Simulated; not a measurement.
## YBRh₃: computed properties

Level of theory: DFT PBEsol, scalar-relativistic, plane waves, PAW.

Plane waves to 420 eV, a k mesh through Γ of 8×8×8 on the computed 5-atom cell and Gaussian smearing (0.10 eV); no spin polarisation.

The structure is relaxed at this level of theory with its symmetry kept. Whether it is the stable form of this composition wasn't checked.

Space group Pm-3m (No. 221). a = 4.150 Å, b = 4.150 Å, c = 4.150 Å, α = 90.00°, β = 90.00°, γ = 90.00°
| atom | site | symmetry | x | y | z |
| --- | --- | --- | --- | --- | --- |
| Y | 1a | m-3m | 0.0000 | 0.0000 | 0.0000 |
| B | 1b | m-3m | 0.5000 | 0.5000 | 0.5000 |
| Rh | 3c | 4/mm.m | 0.0000 | 0.5000 | 0.5000 |

* Space group: Pm-3m (No. 221)
* Volume per atom: 14.29 Å³
* Formation energy from the elements' standard states (uncorrected): -0.779 eV/atom
* Kohn–Sham band gap: none (metal)
* Density of states at the Fermi level: 3.95 states/eV per cell
* Löwdin character within 0.5 eV of the Fermi level: Rh 4d 91 %
* Bulk modulus: 202 GPa
* Its pressure derivative: 4.5
* Bader charges (e): Y (1 in the cell) 1.64, B (1 in the cell) -0.01, Rh (3 in the cell) -0.54

Cost: 9 runs of about 1.9 core-minutes in all, on Arm Neoverse V1 (shared hosts).